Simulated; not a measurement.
MnPd (P4/mmm); U = 7 eV on Mn d and Pd d.

```
Mn Pd
1.0
     2.87700    0.00000    0.00000
     0.00000    2.87700    0.00000
     0.00000    0.00000    3.58500
Mn Pd
1 1
Direct
  0.00000 0.00000 0.00000
  0.50000 0.50000 0.50000
```

The geometry is a structure as deposited in COD, held fixed and not relaxed.

Functional, mesh and filling: PBEsol, 10×10×8 k mesh, Fermi–Dirac smearing of 0.1 eV. PAW means the program on its default frozen-core files. Site moments are integrated in spheres about the atoms. Start moments (μB): Mn1 4. DFT+U (Dudarev's form): U = 7.0 eV on Mn d, U = 7.0 eV on Pd d.

Iteration by iteration:

```json
{"iteration": "1", "Harris–Foulkes energy less the last (meV)": "-181.404", "density residual (eV)": "4.3e+00", "M (μB)": "4.7917", "∫|m| (μB)": "4.7947"}
{"iteration": "2", "Harris–Foulkes energy less the last (meV)": "378.095", "density residual (eV)": "1.0e+00", "M (μB)": "4.8473", "∫|m| (μB)": "4.8668"}
{"iteration": "3", "Harris–Foulkes energy less the last (meV)": "320.524", "density residual (eV)": "4.7e-02", "M (μB)": "4.8890", "∫|m| (μB)": "4.9087"}
{"iteration": "4", "Harris–Foulkes energy less the last (meV)": "173.198", "density residual (eV)": "8.9e-03", "M (μB)": "4.9097", "∫|m| (μB)": "4.9283"}
{"iteration": "5", "Harris–Foulkes energy less the last (meV)": "88.212", "density residual (eV)": "3.1e-04", "M (μB)": "4.9187", "∫|m| (μB)": "4.9367"}
{"iteration": "6", "Harris–Foulkes energy less the last (meV)": "43.999", "density residual (eV)": "1.3e-04", "M (μB)": "4.9226", "∫|m| (μB)": "4.9404"}
{"iteration": "7", "Harris–Foulkes energy less the last (meV)": "-0.104", "density residual (eV)": "4.7e-04", "M (μB)": "4.9326", "∫|m| (μB)": "4.9497"}
{"iteration": "8", "Harris–Foulkes energy less the last (meV)": "-0.020", "density residual (eV)": "1.3e-04", "M (μB)": "4.9325", "∫|m| (μB)": "4.9497"}
{"iteration": "9", "Harris–Foulkes energy less the last (meV)": "-0.001", "density residual (eV)": "1.2e-05", "M (μB)": "4.9329", "∫|m| (μB)": "4.9500"}
{"iteration": "10", "Harris–Foulkes energy less the last (meV)": "0.000", "density residual (eV)": "1.5e-06", "M (μB)": "4.9330", "∫|m| (μB)": "4.9501"}
{"iteration": "11", "Harris–Foulkes energy less the last (meV)": "0.000", "density residual (eV)": "9.8e-09", "M (μB)": "4.9331", "∫|m| (μB)": "4.9501"}
{"iteration": "12", "Harris–Foulkes energy less the last (meV)": "0.000", "density residual (eV)": "7.0e-11", "M (μB)": "4.9331", "∫|m| (μB)": "4.9502"}
```

Site moments (μB): Mn1 4.57, Pd2 0.10. Cell moment 4.93 μB.

The PAW files were made with PBE; the program remakes their cores once for the run's functional and then keeps them frozen. These are results for the start and cell typed. The real compound can order otherwise, in a larger cell, or not at all, since semilocal functionals at zero temperature often overstate magnetism.

Timing: the run behind this (2 atoms in its input) took 17 s (wall time) on one thread of Arm Neoverse V1, with a peak memory of 0.43 GiB. The command was `dft run input.yaml --threads 1 --pin off --max-ram 3072MiB --backend cpu --events-out ev --progress --plain --runs-dir out`. The host was shared, so the time is rough. The program was a development build.
